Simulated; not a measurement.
# TaMoW (Fmm2): further runs

Runs on TaMoW. Level: LDA. Tasks: single point, equation of state.

Everything below comes from runs of the program. Logs are shortened: lines on timing, memory, paths and dates and some standing lists are left out, and cuts for length are marked.

## Step 1: Starting point

It takes space group Fmm2 (No. 42, orthorhombic). Conventional cell: a = 3.204 Å, b = 4.572 Å, c = 13.494 Å, α = 90.00°, β = 90.00°, γ = 90.00°. W (site symmetry mm2) has 2 Mo at 2.70 Å and 4 W at 2.79 Å and 2 Ta at 2.80 Å as nearest neighbours. Ta (site symmetry mm2) is surrounded by 2 Mo at 2.78 Å and 4 Ta at 2.79 Å and 2 W at 2.80 Å. Mo (site symmetry mm2) is surrounded by 2 W at 2.70 Å and 2 Ta at 2.78 Å and 4 Mo at 2.79 Å.

The cell comes from a database or a generator and needn't be the stable form of this composition.

## Step 2: Single point, LDA, 15.48 Å³/atom (volume scaled by 0.94)

Contents of input.yaml:

```yaml
crystal:
  lattice:
    - [0.0, 2.2393870263, 6.609122291]
    - [1.5692460567, 0.0, 6.609122291]
    - [1.5692460567, 2.2393870263, 0.0]
  atoms:
    - { symbol: W, position: [0.33609378, 0.33609378, 0.66390622] }
    - { symbol: Ta, position: [0.66630794, 0.66630794, 0.33369206] }
    - { symbol: Mo, position: [0.99759927, 0.99759927, 0.00240073] }
hamiltonian:
  xc: lda
  pseudopotentials: { kind: paw }
kpoints:
  mp_grid: { grid: [10, 10, 10] }
scf:
  occupations: { method: fermi_dirac, width: 0.05 }
output:
  forces: true
  stress: true
  eigenvalues: true
```

Potentials or basis: built-in PAW.

Started as:

```
$ dft run input.yaml --threads 2 --pin off --max-ram 5632MiB --backend cpu --events-out ev --progress --plain --runs-dir out
```

Standard output:

```text
Warning: RAYON_NUM_THREADS=2 ignored (pool sized by the plan → 2); use --threads N
basis.fft_grid_basis auto: the FFT boxes are laid along the combinations [[1, -1, 0], [0, 1, 0], [0, 0, 1]] of the cell's own vectors, 2.734, 6.793 and 2.734 Å long. The dense box has 20×48×20 points. Along the cell's own vectors, as sized, it would have 48×48×20, 2.40 times as many. basis.fft_grid_basis: typed keeps the cell's own vectors: state it where this run's energies or levels are differenced outside the engine with another run's, or held beside a run that keeps those vectors.
Engine: dft, x86_64-unknown-linux-gnu
Pseudopotentials: kind: paw
Pseudopotential: W, paw, valence charge 14, recommended cutoff 420 eV (normal), W.paw
Pseudopotential: Ta, paw, valence charge 13, recommended cutoff 420 eV (normal), Ta.paw
Pseudopotential: Mo, paw, valence charge 14, recommended cutoff 420 eV (normal), Mo.paw
Functional definition: SPW92
  exchange = slater_x
  correlation = pw_c
Crystal: 3 atoms, lattice volume = 46.451 Å³
Basis set: ecut = 420 eV, 933 PW (Γ), FFT grids on a1−a2, a2, a3
Bands: 25, of which v1, the nominal top of the filled ones, is band 21 counted from 1 (20 counted from 0)
Symmetry: 4 space group operations
Space group: Fmm2 (ITA 42), of the structure as read, at distance tolerance 3.6e-5 Å
k-points: 171 of 1000 (time reversal used)
Non-local potential: W, projectors of the file, l = 0: 3, l = 1: 2, l = 2: 2, l = 3: 1
Non-local potential: Ta, projectors of the file, l = 0: 3, l = 1: 2, l = 2: 2, l = 3: 1
Non-local potential: Mo, projectors of the file, l = 0: 3, l = 1: 2, l = 2: 2, l = 3: 1
PAW form: soft (Blöchl's): semilocal exchange-correlation on the pseudo side does not see the compensation charge
PAW frozen core: W, regenerated for the run's functional, and the local potential with it (the file was generated under x = pbe(κ = 0.804, μ = 0.2195149727645171), c = pbe(β = 0.06672455060314922))
PAW frozen core: Ta, regenerated for the run's functional, and the local potential with it (the file was generated under x = pbe(κ = 0.804, μ = 0.2195149727645171), c = pbe(β = 0.06672455060314922))
PAW frozen core: Mo, regenerated for the run's functional, and the local potential with it (the file was generated under x = pbe(κ = 0.804, μ = 0.2195149727645171), c = pbe(β = 0.06672455060314922))
PAW one-centre angular grid: W, 590 points (default); XC on 64 Gauss nodes
PAW one-centre angular grid: Ta, 590 points (default); XC on 64 Gauss nodes
PAW one-centre angular grid: Mo, 590 points (default); XC on 64 Gauss nodes
Initial density: superposition of atomic densities (neutral atoms: chi_scale 0, normalization atom), corrected by the library's trained network
Initial wavefunctions: pseudopotential atomic-orbital guess
Functional: x = slater, c = lda
SCF iter   1: F=—  HF=-24655.614410 eV  |F-HF|=—  |Δ(HF+E_count)|=         —  Δρ=1.15e-2  dr2=2.42e-1  ethr=1.77e-3  ⟨swp⟩=5.2  Hψ=18271  notcnv=0
preconditioner: auto → Kerker (q_TF=auto, 2.672 Å⁻¹)  [metal: Δε(μ)=0.008 eV  Ē_g=5.003 eV  σ=0.050 eV  W_gap=0.04  n_scr=12 (ndim 8)  ℏωp=22.5 eV  f_vac=0.000  D(μ)=1.26/eV (n_scr^D=4)]
SCF iter   2: F=—  HF=-24655.593520 eV  |F-HF|=—  |Δ(HF+E_count)|=   2.09e-2  Δρ=4.29e-3  dr2=1.14e-2  ethr=5.90e-4  ⟨swp⟩=1.4  Hψ=5764  notcnv=0  defer=8
SCF iter   3: F=—  HF=-24655.591851 eV  |F-HF|=—  |Δ(HF+E_count)|=   1.67e-3  Δρ=2.12e-3  dr2=2.34e-3  ethr=2.78e-5  ⟨swp⟩=1.1  Hψ=4271  notcnv=0  defer=15
SCF iter   4: F=—  HF=-24655.591328 eV  |F-HF|=—  |Δ(HF+E_count)|=   5.23e-4  Δρ=3.13e-4  dr2=4.81e-5  ethr=5.70e-6  ⟨swp⟩=2.0  Hψ=6274  notcnv=0  defer=15
SCF iter   5: F=—  HF=-24655.591318 eV  |F-HF|=—  |Δ(HF+E_count)|=   1.01e-5  Δρ=6.62e-5  dr2=3.87e-6  ethr=1.17e-7  ⟨swp⟩=2.0  Hψ=6061  notcnv=0  defer=15
SCF iter   6: F=-24655.591317 eV  HF=-24655.591317 eV  |F-HF|=1.80e-8  |Δ(HF+E_count)|=   4.39e-7  Δρ=8.20e-6  dr2=3.14e-8  ethr=2.44e-10  ⟨swp⟩=4.2  Hψ=18319  notcnv=0
SCF 1 converged in 6 iterations: F = -24655.591317 eV  dr2 = 3.14e-8
SCF converged after 6 iterations
Free energy (F): -24655.591317 eV
Harris-Foulkes:  -24655.591317 eV  (|F-HF|=1.80e-8)
Internal energy: -24655.581472 eV  (E = F + TS)
E sigma→0 (E₀):  -24655.586395 eV
Entropy (-TS):   -0.009846 eV (-3.282 meV/atom)
Fermi energy:    21.718479 eV
--- Per-component energies (eV) ---
  E_band       = -195.081550
  E_kinetic    = 1265.945970
  E_local      = -1861.201352  (includes V_loc(G=0)·N_el)
  E_nonlocal   = 176.680607
  E_hartree    = 648.043513
  E_xc         = -667.267142
  E_vxc        = -675.493782  (∫ρ·V_xc dr)
  E_paw        = -19549.131302  (= ΣΔE_a)
  E_vpaw       = -397.100388  (= ΣTr[D̂ρ^β])
  E_aug_tail   = 0.000118  (compensation charges beyond the density's cutoff)
  E_ewald      = -4669.666757
  E_core_change = 1.014872  (= ΣΔE_core)
  E_smearing   = -0.009846  (= −TS)
  E_closure    = -0.000000  (closes the sum)
  Σ components = -24655.591317   (vs F -24655.591317, Δ=0.00e0)
--- Forces (eV/Å), atoms counted from 1 ---
  atom   1  W      0.00000000     0.00000000    -0.13791486
  atom   2  Ta     0.00000000     0.00000000    -0.02576523
  atom   3  Mo     0.00000000     0.00000000     0.16372456
  max |Σ_I F_I| component: 4.45e-5 eV/Å
--- Stress (GPa, compression-positive) ---
        5.213055       0.000000       0.000000
        0.000000       5.378488       0.000000
        0.000000       0.000000       6.376553
  P = ⅓ Tr σ = 5.6560 GPa (56.560 kbar)
--- Band table (eV; the first three rows and the last of 171) ---
  k-point 0: bands = ["-51.8399", "-45.2524", "-38.8787", "-16.2474", "-15.7389", "-15.5041", "-13.1807", "-12.5880", "-12.3706", "-11.7715", "-11.2939", "-11.0377", "13.2579", "16.0601", "16.7621", "18.9073", "19.6500", "20.8773", "21.0584", "21.1045", "21.5104", "21.6059", "23.6462", "23.7908", "24.2505"]
  k-point 1: bands = ["-51.8330", "-45.2424", "-38.8661", "-16.2341", "-15.8014", "-15.5503", "-13.1541", "-12.6499", "-12.4174", "-11.7699", "-11.3732", "-11.0975", "13.6406", "16.4101", "17.0807", "18.9409", "19.6761", "20.4753", "20.8102", "21.0631", "21.1998", "21.7012", "23.4408", "23.7006", "24.1527"]
  k-point 2: bands = ["-51.8150", "-45.2161", "-38.8330", "-16.1988", "-16.0197", "-15.6083", "-13.0977", "-12.8685", "-12.4724", "-11.7678", "-11.6521", "-11.1618", "14.6608", "17.1066", "17.7061", "18.9363", "19.5551", "19.9423", "20.2293", "20.7131", "20.8805", "22.5881", "23.2209", "23.5685", "24.1081"]
  k-point 170: bands = ["-51.8399", "-45.2524", "-38.8787", "-16.2607", "-15.7392", "-15.5041", "-13.1088", "-12.5853", "-12.3706", "-11.8353", "-11.2967", "-11.0377", "14.0702", "15.1039", "16.3957", "18.6821", "20.2401", "20.6956", "21.0940", "21.2284", "21.6469", "23.0344", "23.1037", "23.7322", "23.7627"]
```

Run time: 2.8 s. Hardware: 2 threads of AMD EPYC 9R45 (Zen 5), shared host; peak memory 0.55 GiB.

Results:

```
Free energy            : -24655.5913 eV
Pressure               : 5.7 GPa
Largest force          : 0.164 eV/Å
Band gap on the k mesh : none (metal or under the smearing width)
```

Caveat: the PAW data sets come from PBE, with cores solved anew for the run's functional, which leaves a small shift of forces and pressure.

## Step 3: Single point, LDA, 15.81 Å³/atom (volume scaled by 0.96)

input.yaml, as its differences from that of step 2:

```diff
@@ -2,5 +2,5 @@
   lattice:
-    - [0.0, 2.2393870263, 6.609122291]
-    - [1.5692460567, 0.0, 6.609122291]
-    - [1.5692460567, 2.2393870263, 0.0]
+    - [0.0, 2.255157877, 6.6556669393]
+    - [1.5802974493, 0.0, 6.6556669393]
+    - [1.5802974493, 2.255157877, 0.0]
   atoms:
```

Potentials or basis: built-in PAW.

Started as:

```
$ dft run input.yaml --threads 2 --pin off --max-ram 5632MiB --backend cpu --events-out ev --progress --plain --runs-dir out
```

Run time: 2.7 s. Hardware: 2 threads of AMD EPYC 9R45 (Zen 5), shared host; peak memory 0.55 GiB.

Results (log left out):

| Property | Result |
| --- | --- |
| Free energy | -24655.6068 eV |
| Pressure | -0.5 GPa |
| Largest force | 0.106 eV/Å |
| Band gap on the k mesh | none (metal or under the smearing width) |

Caveat: the PAW data sets come from PBE, with cores solved anew for the run's functional, which leaves a small shift of forces and pressure.

## Step 4: Single point, LDA, 16.14 Å³/atom (volume scaled by 0.98)

input.yaml, as its differences from that of step 3:

```diff
@@ -2,5 +2,5 @@
   lattice:
-    - [0.0, 2.255157877, 6.6556669393]
-    - [1.5802974493, 0.0, 6.6556669393]
-    - [1.5802974493, 2.255157877, 0.0]
+    - [0.0, 2.2707111815, 6.7015695411]
+    - [1.5911963969, 0.0, 6.7015695411]
+    - [1.5911963969, 2.2707111815, 0.0]
   atoms:
@@ -20 +20,5 @@
   eigenvalues: true
+  write_density: true
+  write_potential: true
+  elf: true
+  volumetric_format: npy
```

Started as:

```
$ dft run input.yaml --threads 2 --pin off --max-ram 5632MiB --backend cpu --events-out ev --progress --plain --runs-dir out
```

Wall time 3.9 s (2 threads of AMD EPYC 9R45 (Zen 5), shared host); peak memory 0.54 GiB.

The run converged. Its results:

* Free energy: -24655.5861 eV
* Pressure: -6.1 GPa
* Largest force: 0.065 eV/Å
* Band gap on the k mesh: none (metal or under the smearing width)

Caveat: the PAW data sets come from PBE, with cores solved anew for the run's functional, which leaves a small shift of forces and pressure.

## Step 5: Single point, LDA, 16.47 Å³/atom

input.yaml, as its differences from that of step 4:

```diff
@@ -2,5 +2,5 @@
   lattice:
-    - [0.0, 2.2707111815, 6.7015695411]
-    - [1.5911963969, 0.0, 6.7015695411]
-    - [1.5911963969, 2.2707111815, 0.0]
+    - [0.0, 2.28605429, 6.74685179]
+    - [1.60194805, 0.0, 6.74685179]
+    - [1.60194805, 2.28605429, 0.0]
   atoms:
@@ -20,5 +20 @@
   eigenvalues: true
-  write_density: true
-  write_potential: true
-  elf: true
-  volumetric_format: npy
```

Started as:

```
$ dft run input.yaml --threads 2 --pin off --max-ram 5632MiB --backend cpu --events-out ev --progress --plain --runs-dir out
```

Run time: 2.8 s. Hardware: 2 threads of AMD EPYC 9R45 (Zen 5), shared host; peak memory 0.56 GiB.

The run converged. Its results:

```yaml
Free_energy: -24655.5328 eV
Pressure: -11.1 GPa
Largest_force: 0.032 eV/Å
Band_gap_on_the_k_mesh: none (metal or under the smearing width)
```

Caveat: the PAW data sets come from PBE, with cores solved anew for the run's functional, which leaves a small shift of forces and pressure.

## Step 6: Single point, LDA, 16.80 Å³/atom (volume scaled by 1.02)

input.yaml, as its differences from that of step 5:

```diff
@@ -2,5 +2,5 @@
   lattice:
-    - [0.0, 2.28605429, 6.74685179]
-    - [1.60194805, 0.0, 6.74685179]
-    - [1.60194805, 2.28605429, 0.0]
+    - [0.0, 2.3011941636, 6.7915342299]
+    - [1.6125572867, 0.0, 6.7915342299]
+    - [1.6125572867, 2.3011941636, 0.0]
   atoms:
@@ -20 +20,5 @@
   eigenvalues: true
+  write_density: true
+  write_potential: true
+  elf: true
+  volumetric_format: npy
```

Potentials or basis: built-in PAW.

Started as:

```
$ dft run input.yaml --threads 2 --pin off --max-ram 5632MiB --backend cpu --events-out ev --progress --plain --runs-dir out
```

Wall time 4 s (2 threads of AMD EPYC 9R45 (Zen 5), shared host); peak memory 0.57 GiB.

Results (log left out):

```
Free energy            : -24655.4502 eV
Pressure               : -15.6 GPa
Largest force          : 0.044 eV/Å
Band gap on the k mesh : none (metal or under the smearing width)
```

Caveat: the PAW data sets come from PBE, with cores solved anew for the run's functional, which leaves a small shift of forces and pressure.

## Step 7: Single point, LDA, 17.13 Å³/atom (volume scaled by 1.04)

input.yaml, as its differences from that of step 6:

```diff
@@ -2,5 +2,5 @@
   lattice:
-    - [0.0, 2.3011941636, 6.7915342299]
-    - [1.6125572867, 0.0, 6.7915342299]
-    - [1.6125572867, 2.3011941636, 0.0]
+    - [0.0, 2.3161374016, 6.8356363372]
+    - [1.6230287313, 0.0, 6.8356363372]
+    - [1.6230287313, 2.3161374016, 0.0]
   atoms:
@@ -20,5 +20 @@
   eigenvalues: true
-  write_density: true
-  write_potential: true
-  elf: true
-  volumetric_format: npy
```

Started as:

```
$ dft run input.yaml --threads 2 --pin off --max-ram 5632MiB --backend cpu --events-out ev --progress --plain --runs-dir out
```

It took 2.8 s on 2 threads of AMD EPYC 9R45 (Zen 5), shared host; peak memory 0.56 GiB.

It converged, with:

```
Free energy            : -24655.3414 eV
Pressure               : -19.6 GPa
Largest force          : 0.082 eV/Å
Band gap on the k mesh : none (metal or under the smearing width)
```

Caveat: the PAW data sets come from PBE, with cores solved anew for the run's functional, which leaves a small shift of forces and pressure.

## Step 8: Single point, LDA, 17.46 Å³/atom (volume scaled by 1.06)

input.yaml, as its differences from that of step 7:

```diff
@@ -2,5 +2,5 @@
   lattice:
-    - [0.0, 2.3161374016, 6.8356363372]
-    - [1.6230287313, 0.0, 6.8356363372]
-    - [1.6230287313, 2.3161374016, 0.0]
+    - [0.0, 2.3308902668, 6.8791765961]
+    - [1.6333667726, 0.0, 6.8791765961]
+    - [1.6333667726, 2.3308902668, 0.0]
   atoms:
```

Started as:

```
$ dft run input.yaml --threads 2 --pin off --max-ram 5632MiB --backend cpu --events-out ev --progress --plain --runs-dir out
```

Wall time 2.8 s (2 threads of AMD EPYC 9R45 (Zen 5), shared host); peak memory 0.57 GiB.

Results (log left out):

```yaml
Free_energy: -24655.2089 eV
Pressure: -23.2 GPa
Largest_force: 0.119 eV/Å
Band_gap_on_the_k_mesh: none (metal or under the smearing width)
```

Caveat: the PAW data sets come from PBE, with cores solved anew for the run's functional, which leaves a small shift of forces and pressure.

## Step 9: Equation of state, LDA

Potentials or basis: built-in PAW.

No new run: the results of the series are fitted here.

What came out:

```yaml
Equilibrium_volume: 15.78 Å³/atom
Bulk_modulus_at_fixed_shape_and_positions: 284 GPa
Pressure_derivative_of_the_bulk_modulus: 4.2
```

Energy against volume, from the lowest point:
```tsv
volume (Å³/atom)	energy (meV/atom)
15.484	5.16
15.813	0.00
16.143	6.91
16.472	24.68
16.801	52.20
17.131	88.48
17.460	132.62
```

Caveat: the cell was scaled at fixed shape and fractional positions, which overstates the stiffness of a crystal with free parameters, most of all of layers and chains.
